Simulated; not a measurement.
# NaTaN2: ab initio molecular dynamics

The task, for NaTaN2: run short molecular dynamics at set temperatures.

Program: an electronic-structure code. Level of theory: DFT PBEsol, scalar-relativistic, plane waves, PAW. These are calculated values, not measurements.

### 1 The system as given

Symmetry: R-3m, No. 166, trigonal system. The conventional cell has a = 3.125 Å, b = 3.125 Å, c = 16.896 Å, α = 90.00°, β = 90.00°, γ = 120.00°. Na (site symmetry -3m) has 6 N at 2.50 Å as nearest neighbours. Around Ta (site symmetry -3m) lie 6 N at 2.11 Å. N (site symmetry 3m) has 3 Ta at 2.11 Å and 3 Na at 2.50 Å as nearest neighbours.

Structure file:

```
Na Ta N
1.0
    -6.24926    0.00000    0.00000
    -3.12463    5.41202    0.00000
    -3.12463    1.80401   -5.63193
Na Ta N
4 4 8
Cartesian
  -3.1246 3.6080 -2.8160
  -1.5623 0.9020 -2.8160
  -6.2493 3.6080 -2.8160
  -4.6869 0.9020 -2.8160
  -3.1246 0.0000 0.0000
  -4.6869 2.7060 0.0000
  0.0000 0.0000 0.0000
  -1.5623 2.7060 0.0000
  -6.2493 5.4120 -4.5419
  -4.6869 2.7060 -4.5419
  -9.3739 5.4120 -4.5419
  -7.8116 2.7060 -4.5419
  -6.2493 1.8040 -1.0900
  -7.8116 4.5100 -1.0900
  -3.1246 1.8040 -1.0900
  -4.6869 4.5100 -1.0900
```

It goes back to an entry of the Materials Project, which need not be the stable form.

The cell is taken as given, not relaxed at this level.

### 2 The perfect supercell on the trajectory's mesh

input.yaml reads:

```yaml
crystal:
  lattice:
    - [-6.2492567505, 0.0, 0.0]
    - [-3.1246283753, 5.4120151007, 0.0]
    - [-3.1246283753, 1.8040050336, -5.6319302551]
  atoms:
    - { symbol: Na, position: [0.0, 0.5, 0.5] }
    - { symbol: Na, position: [0.0, 0.0, 0.5] }
    - { symbol: Na, position: [0.5, 0.5, 0.5] }
    - { symbol: Na, position: [0.5, 0.0, 0.5] }
    - { symbol: Ta, position: [0.5, 0.0, 0.0] }
    - { symbol: Ta, position: [0.5, 0.5, 0.0] }
    - { symbol: Ta, position: [0.0, 0.0, 0.0] }
    - { symbol: Ta, position: [0.0, 0.5, 0.0] }
    - { symbol: "N", position: [0.23117881, 0.73117881, 0.80646357] }
    - { symbol: "N", position: [0.23117881, 0.23117881, 0.80646357] }
    - { symbol: "N", position: [0.73117881, 0.73117881, 0.80646357] }
    - { symbol: "N", position: [0.73117881, 0.23117881, 0.80646357] }
    - { symbol: "N", position: [0.76882119, 0.26882119, 0.19353643] }
    - { symbol: "N", position: [0.76882119, 0.76882119, 0.19353643] }
    - { symbol: "N", position: [0.26882119, 0.26882119, 0.19353643] }
    - { symbol: "N", position: [0.26882119, 0.76882119, 0.19353643] }
  symmetry: { detect: false }
basis:
  ecutwfc: 420
kpoints:
  mp_grid: { grid: [2, 2, 2], shift: [0.5, 0.5, 0.5] }
hamiltonian:
  xc: pbesol
scf:
  occupations: { method: gaussian, width: 0.1 }
output:
  forces: true
  stress: true
  eigenvalues: true
```

Started as:

```bash
$ dft run input.yaml --threads 4 --pin off --max-ram 5120MiB --backend cpu --events-out ev --progress --plain --runs-dir out
```

Output, shortened:

```text
Warning: RAYON_NUM_THREADS=4 ignored (pool sized by the plan → 4); use --threads N
[...]
Pseudopotentials: kind: paw
Pseudopotential: Na, paw, valence charge 9, recommended cutoff 420 eV (normal), Na.paw
Pseudopotential: Ta, paw, valence charge 13, recommended cutoff 420 eV (normal), Ta.paw
Pseudopotential: N, paw, valence charge 5, recommended cutoff 420 eV (normal), N.paw
Functional definition: PBEsol
[...]
Crystal: 16 atoms, lattice volume = 190.478 Å³
Basis set: ecut = 420 eV, 3757 PW (Γ), exchange–correlation on 90×90×90 points (8 copies of the dense FFT grid, shifted against one another)
Bands: 80, of which v1, the nominal top of the filled ones, is band 64 counted from 1 (63 counted from 0)
Symmetry: 1 space group operations
k-points: 4 of 8 (time reversal used)
[...]
SCF iter   1: F=—  HF=-48173.454299 eV  |F-HF|=—  |Δ(HF+E_count)|=         —  Δρ=1.49e-2  dr2=4.24e-1  ethr=1.77e-3  ⟨swp⟩=6.5  Hψ=1279  notcnv=0
[...]
SCF iter   8: F=-48173.356938 eV  HF=-48173.356938 eV  |F-HF|=6.90e-9  |Δ(HF+E_count)|=   2.13e-7  Δρ=4.08e-6  dr2=2.95e-8  ethr=7.81e-11  ⟨swp⟩=8.0  Hψ=1240  notcnv=0
[...]
SCF converged after 8 iterations
Free energy (F): -48173.356938 eV
[...]
E sigma→0 (E₀):  -48173.356938 eV
Fermi energy:    11.578993 eV
[...]
--- Forces (eV/Å), atoms counted from 1 ---
  atom   1  Na     0.00000038    -0.00000060     0.00002086
  atom   2  Na    -0.00000290    -0.00000091     0.00001805
  atom   3  Na    -0.00000034     0.00000281     0.00001772
  atom   4  Na     0.00000290    -0.00000133     0.00001842
  atom   5  Ta     0.00000071    -0.00000025    -0.00001304
  atom   6  Ta     0.00000181     0.00000021    -0.00001142
  atom   7  Ta     0.00000060    -0.00000165    -0.00001122
  atom   8  Ta    -0.00000067     0.00000017    -0.00001135
[...]
--- Stress (GPa, compression-positive) ---
       -3.522714       0.605910       0.127331
        0.605910      -2.823069      -0.073515
        0.127331      -0.073515      -0.775289
  P = ⅓ Tr σ = -2.3737 GPa (-23.737 kbar)
--- Band table (eV) ---
[...]
```

It took 3.1 s on 4 threads of Arm Neoverse N1, shared host; peak memory 0.61 GiB.

### 3 A trajectory at 2600 K

30 steps of 8 fs with a Nosé–Hoover thermostat, velocities drawn for 2600 K, at 1.10 times the reference volume.

Changes to input.yaml since step 2:

```diff
@@ -2,5 +2,5 @@
   lattice:
-    - [-6.2492567505, 0.0, 0.0]
-    - [-3.1246283753, 5.4120151007, 0.0]
-    - [-3.1246283753, 1.8040050336, -5.6319302551]
+    - [-6.4509834799, 0.0, 0.0]
+    - [-3.22549174, 5.586715573, 0.0]
+    - [-3.22549174, 1.8622385243, -5.813729614]
   atoms:
@@ -22,3 +22,2 @@
     - { symbol: "N", position: [0.26882119, 0.76882119, 0.19353643] }
-  symmetry: { detect: false }
 basis:
@@ -30,3 +29,5 @@
 scf:
-  occupations: { method: gaussian, width: 0.1 }
+  occupations: { method: fermi_dirac, width: 0.2241 }
+  lower_state_search: "off"
+  convergence: { dr2_threshold: 1.0e-07 }
 output:
@@ -34,2 +35,8 @@
   stress: true
-  eigenvalues: true
+md:
+  timestep: 8.0
+  n_steps: 30
+  ensemble: nvt_nose_hoover
+  temperature: 2600.0
+  initial_velocities: maxwell_boltzmann
+  seed: 67609
```

Started as:

```bash
$ dft run input.yaml --threads 4 --pin off --max-ram 5120MiB --backend cpu --events-out ev --progress --plain --runs-dir out
```

Output, shortened:

```text
Warning: md: disabling space-group detection — thermal motion breaks the input geometry's symmetry, so no spatial operation reduces the k-mesh or symmetrises the density; time reversal is kept, so that k and −k are solved as one point where they differ and the mesh holds both, and exact [...]
Warning: output.stress: scf.convergence.dr2_threshold = 1e-7 eV (the SCF's general default) is looser than the 1.6e-9 eV advised for a printed stress (1e-10 eV for each atom of the cell: 16). What an SCF threshold leaves in a stress goes as its square root, and in the free energy as the [...]
Warning: RAYON_NUM_THREADS=4 ignored (pool sized by the plan → 4); use --threads N
band count auto-derived: 83 (N_el = 128.0; filled up to band 64; 80 by the electrons, moments and atoms)
[...]
[... 5 set-up lines as earlier in the session ...]
[...]
Crystal: 16 atoms, lattice volume = 209.526 Å³
Basis set: ecut = 420 eV, 4117 PW (Γ), exchange–correlation on 90×90×96 points (8 copies of the dense FFT grid, shifted against one another)
Bands: 83, of which v1, the nominal top of the filled ones, is band 64 counted from 1 (63 counted from 0)
[... 1 set-up line as earlier in the session ...]
k-points: 4 of 8 (time reversal used)
[...]
SCF iter   1: F=—  HF=-48172.157045 eV  |F-HF|=—  |Δ(HF+E_count)|=         —  Δρ=1.39e-2  dr2=4.28e-1  ethr=1.77e-3  ⟨swp⟩=5.2  Hψ=1306  notcnv=0
[...]
md step     0: t =     0.00 fs  T =  2600.0 K  F+E_penalty+E_count = -48172.06948054 eV  E_kin = 5.041140 eV  conserved = -48167.02834059 eV  P_inst = -15.3764 GPa  (8 SCF iters)
[...]
md step     1: t =     8.00 fs  T =  2002.2 K  F+E_penalty+E_count = -48170.74440896 eV  E_kin = 3.882015 eV  conserved = -48166.86382402 eV  P_inst = -14.3033 GPa  (10 SCF iters)
[...]
SCF iter   1: F=—  HF=-48169.724477 eV  |F-HF|=—  |Δ(HF+E_count)|=         —  Δρ=1.61e-2  dr2=5.63e-1  ethr=4.40e-4  ⟨swp⟩=1.0  Hψ=2010  notcnv=0
```

### 4 The output, continued: dynamics (nvt_nose_hoover) at 2600 K, volume x 1.1

Output, continued, shortened:

```text
[...]
SCF iter   2: F=—  HF=-48169.588770 eV  |F-HF|=—  |Δ(HF+E_count)|=   1.36e-1  Δρ=8.20e-3  dr2=1.28e-1  ethr=4.40e-4  ⟨swp⟩=2.5  Hψ=415  notcnv=0
[...]
md step     2: t =    16.00 fs  T =  1431.5 K  F+E_penalty+E_count = -48169.54727280 eV  E_kin = 2.775602 eV  conserved = -48166.78350592 eV  P_inst = -6.5407 GPa  (10 SCF iters)
[...]
md step     9: t =    72.00 fs  T =  1519.1 K  F+E_penalty+E_count = -48169.38762162 eV  E_kin = 2.945338 eV  conserved = -48166.95312787 eV  P_inst = 0.0725 GPa  (10 SCF iters)
[...]
md step    16: t =   128.00 fs  T =  1682.1 K  F+E_penalty+E_count = -48168.66733057 eV  E_kin = 3.261396 eV  conserved = -48167.01945896 eV  P_inst = 2.7595 GPa  (10 SCF iters)
[...]
md step    23: t =   184.00 fs  T =  2402.1 K  F+E_penalty+E_count = -48168.89975618 eV  E_kin = 4.657339 eV  conserved = -48166.72240878 eV  P_inst = -2.1063 GPa  (10 SCF iters)
[...]
E sigma→0 (E₀):  -48167.891218 eV
Entropy (-TS):   -0.080263 eV (-5.016 meV/atom)
Fermi energy:    10.366866 eV
[...]
--- Forces (eV/Å), atoms counted from 1 ---
  atom   1  Na    -0.14812205     0.36507848    -0.34982449
  atom   2  Na     0.10512174     0.22498780    -0.38660397
  atom   3  Na     0.55073335     0.09183619    -0.88897608
  atom   4  Na     0.18565915    -0.07813510    -0.85432071
  atom   5  Ta     5.70090835     2.43100008     3.03372673
  atom   6  Ta    -1.75835753     2.16447317     1.83351150
  atom   7  Ta    -2.94424700    -0.74624709     0.67253340
  atom   8  Ta    -0.42948149    -5.72974803     5.70881794
[...]
--- Stress (GPa, compression-positive) ---
       -7.541225      -0.370531      -0.375868
       -0.370531       0.405960      -1.866214
       -0.375867      -1.866214      -1.293221
  P = ⅓ Tr σ = -2.8095 GPa (-28.095 kbar)
--- MD trajectory: 30 steps, t = 0.0 → 240.0 fs ---
  final state: T = 2445.1 K   F+E_penalty+E_count = -48167.93134974 eV   E_kin = 4.740762 eV
  conserved energy: peak-to-peak 6.345e-1 eV (3.966e-2 eV/atom) over 240.0 fs
```

Wall time 2.2 min (4 threads of Arm Neoverse N1, shared host); peak memory 0.7 GiB.

### 5 The trajectory in numbers

Step by step (energy changes from step 0; pressure with its kinetic part):

| time (fs) | T (K) | potential (meV/atom) | conserved (meV/atom) | pressure (GPa) |
| --- | --- | --- | --- | --- |
| 0.0 | 2600 | 0.0 | 0.00 | -15.4 |
| 8.0 | 2002 | 82.8 | 10.28 | -14.3 |
| 16.0 | 1432 | 157.6 | 15.30 | -6.5 |
| 24.0 | 1507 | 142.1 | 7.35 | -0.1 |
| 32.0 | 1627 | 127.3 | 4.41 | 0.5 |
| 40.0 | 1551 | 146.5 | 10.66 | -3.2 |
| 48.0 | 1586 | 143.6 | 7.16 | -7.1 |
| 56.0 | 1372 | 173.5 | 5.57 | -5.8 |
| 64.0 | 1068 | 236.5 | 26.08 | -0.3 |
| 72.0 | 1519 | 167.6 | 4.70 | 0.1 |
| 80.0 | 1486 | 198.7 | 22.46 | 2.2 |
| 88.0 | 1712 | 159.6 | 0.15 | -1.9 |
| 96.0 | 1562 | 203.2 | 14.48 | -3.6 |
| 104.0 | 1616 | 202.5 | 9.50 | -2.1 |
| 112.0 | 1408 | 239.2 | 11.09 | 2.4 |
| 120.0 | 1315 | 264.1 | 16.26 | 5.6 |
| 128.0 | 1682 | 212.6 | 0.56 | 2.8 |
| 136.0 | 1694 | 249.1 | 29.60 | -1.4 |
| 144.0 | 2395 | 151.5 | 7.57 | -6.8 |
| 152.0 | 2511 | 156.6 | 17.15 | -4.5 |
| 160.0 | 2368 | 179.3 | 14.52 | -1.8 |
| 168.0 | 2200 | 209.2 | 17.49 | -0.1 |
| 176.0 | 1995 | 243.5 | 21.16 | 1.1 |
| 184.0 | 2402 | 198.1 | 19.12 | -2.1 |
| 192.0 | 2716 | 153.8 | 6.26 | -5.5 |
| 200.0 | 2102 | 254.7 | 26.91 | -3.6 |
| 208.0 | 1793 | 293.8 | 23.79 | -2.9 |
| 216.0 | 1603 | 337.5 | 39.65 | 1.1 |
| 224.0 | 2504 | 206.4 | 11.14 | -1.2 |
| 232.0 | 2866 | 165.5 | 5.49 | -3.4 |
| 240.0 | 2445 | 258.6 | 39.66 | -0.2 |

Positions and forces at chosen times:

```xyz
16
Lattice="-6.451 0.000 0.000 -3.225 5.587 0.000 -3.225 1.862 -5.814" Properties=species:S:1:pos:R:3:forces:R:3 pbc="T T T" time_fs=160.0 T_K=2368
Na   -3.097    3.698   -2.977    0.038   -0.524    0.265
Na   -1.402    0.663   -3.014   -0.487    0.578    0.209
Na   -6.400    3.488   -2.919    0.032    0.230    0.300
Na   -4.566    0.647   -3.037   -0.297    0.617    0.644
Ta   -3.317    0.217    0.064   -1.259   -1.132    0.591
Ta   -4.972    3.046    0.009    2.424   -1.977    0.009
Ta    0.099   -0.151   -0.135   -0.286   -0.374   -0.418
Ta   -1.546    2.606    0.092   -2.300    2.514    0.982
N    -6.501    5.326   -4.642   -0.705    2.597   -1.431
N    -4.904    2.723   -4.802    1.013   -0.119    1.122
N    -9.759    5.744   -4.862    0.636   -2.681    1.330
N    -7.893    2.870   -4.610   -2.461   -1.170   -0.196
N    -6.682    1.898   -0.968    3.902   -2.308   -2.043
N    -7.966    4.499   -1.018   -2.515    2.096   -0.038
N    -3.572    1.761   -0.965    1.759    1.827   -2.962
N    -4.650    4.612   -1.249    0.506   -0.176    1.636
16
Lattice="-6.451 0.000 0.000 -3.225 5.587 0.000 -3.225 1.862 -5.814" Properties=species:S:1:pos:R:3:forces:R:3 pbc="T T T" time_fs=240.0 T_K=2445
Na   -3.265    3.536   -2.886   -0.148    0.365   -0.350
Na   -1.681    0.656   -2.812    0.105    0.225   -0.387
Na   -6.559    3.478   -2.772    0.551    0.092   -0.889
Na   -4.973    0.822   -2.782    0.186   -0.078   -0.854
Ta   -3.382   -0.143    0.012    5.701    2.431    3.034
Ta   -4.609    2.785   -0.141   -1.758    2.164    1.834
Ta   -0.098    0.204    0.131   -2.944   -0.746    0.673
Ta   -1.588    2.911   -0.068   -0.429   -5.730    5.709
N    -6.354    5.405   -4.742   -0.091    0.499   -0.776
N    -5.090    2.712   -4.477    4.509   -0.183   -2.914
N    -9.623    5.711   -4.719   -0.742   -2.746    0.505
N    -7.841    2.571   -4.649   -4.039    1.447   -0.199
N    -6.299    1.703   -1.167   -1.408   -0.132    2.321
N    -7.671    4.339   -0.966   -3.183    3.481   -7.961
N    -3.479    1.841   -1.227    3.102   -0.890   -0.648
N    -4.670    4.661   -1.074    0.590   -0.199    0.904
```

Pair distribution functions g(r) over the second half, up to half the cell's height:

| r (Å) | N-Ta | N-Na | N-N |
| --- | --- | --- | --- |
| 1.65 | 0.0 | 0.0 | 0.0 |
| 1.75 | 0.5 | 0.0 | 0.0 |
| 1.85 | 3.1 | 0.0 | 0.0 |
| 1.95 | 4.0 | 0.0 | 0.0 |
| 2.05 | 5.7 | 0.1 | 0.0 |
| 2.15 | 3.9 | 0.4 | 0.1 |
| 2.25 | 3.5 | 1.8 | 0.1 |
| 2.35 | 2.3 | 1.9 | 0.0 |
| 2.45 | 2.0 | 2.8 | 0.2 |
| 2.55 | 0.8 | 3.8 | 0.3 |

### 6 Summary of results

| quantity | value |
| --- | --- |
| mean temperature, second half (2600 K run) | 2162 K, spread 428 K |
| mean pressure, second half (2600 K run) | -1.4 GPa |
| mean potential energy above the perfect cell (2600 K run) | 301 meV/atom |
| mean square move, first to last frame (2600 K run) | N 0.08, Na 0.03, Ta 0.07 Å² |
| largest change of the conserved energy (2600 K run) | 39.66 meV/atom |

**Reading.** Over the second half of the 2600 K run the temperature averages 2162 K, with a standard deviation of 428 K. Among the stored frames no atom gets farther than 0.6 Å from its first place (drift of the whole removed), against a shortest distance of 2.18 Å, so within this short run the atoms stay near their sites. The time step is far too long for these atoms, so these means are no properties of the system. The trajectories are far too short for converged averages. These runs have no spin-orbit coupling; with Ta it would split and shift bands.
